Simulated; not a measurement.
Crystal: TaS2.

```
Ta S
1.0
     3.33852    0.00000    0.00000
    -1.66926    2.89124    0.00000
     0.00000    0.00000   12.55107
Ta S
2 4
Direct
  0.00000 0.00000 0.75000
  0.00000 0.00000 0.25000
  0.33333 0.66667 0.37347
  0.66667 0.33333 0.87347
  0.66667 0.33333 0.62653
  0.33333 0.66667 0.12653
```

The cell is a database's computed one.

* Program: an electronic-structure code
* Task: relaxation of cell and atoms
* Functional: revPBE
* Dispersion: D4
* Potentials or basis: built-in PAW
* Cutoff: 420 eV (not typed: the program's choice for these potentials)
* k mesh: 9 × 9 × 3
* Occupations: fermi-dirac, width 0.05 eV
* Spin: no spin polarisation

At the start: volume 20.19 Å³/atom.

Problem. Where does the relaxation end?

Solution. It ends after 7 steps and the volume is 18.37 Å³/atom (-9.0 %); space group P6_3/mmc (No. 194, to 0.05 Å).

The path:
```
step  energy change (eV)  largest force (eV/Å)  volume (Å³)
   1              0.0000                0.2784       121.15
   2             -0.0775                0.0355       116.16
   3             -0.1106                0.0437       112.67
   4             -0.1181                0.0536       109.08
   5             -0.1208                0.0185       110.01
   6             -0.1209                0.0013       110.20
   7             -0.1196                0.0016       110.20
```

Final structure:
```
Ta S
1.0
     3.30035    0.00000    0.00000
    -1.65017    2.85818    0.00000
     0.00000    0.00000   11.68229
Ta S
2 4
Direct
  0.00000 0.00000 0.75000
  0.00000 0.00000 0.25000
  0.33333 0.66667 0.38427
  0.66667 0.33333 0.88427
  0.66667 0.33333 0.61573
  0.33333 0.66667 0.11573
```

Caveat: the plane-wave basis is chosen anew once the cell has moved, so the energies of steps on either side of that aren't comparable; the PAW data sets come from PBE, with cores solved anew for the run's functional, which leaves a small shift of forces and pressure.

Run time: the revPBE+D4 cell relaxation behind this (6 atoms in its input) took 45 s on 2 threads of Intel Xeon at 2.5 GHz (Skylake/Cascade Lake), with a peak memory of 0.46 GiB. Launch command: `dft run input.yaml --threads 2 --pin off --max-ram 5632MiB --backend cpu --events-out ev --progress --plain --runs-dir out`. The host was shared with other jobs. The program was a development build.
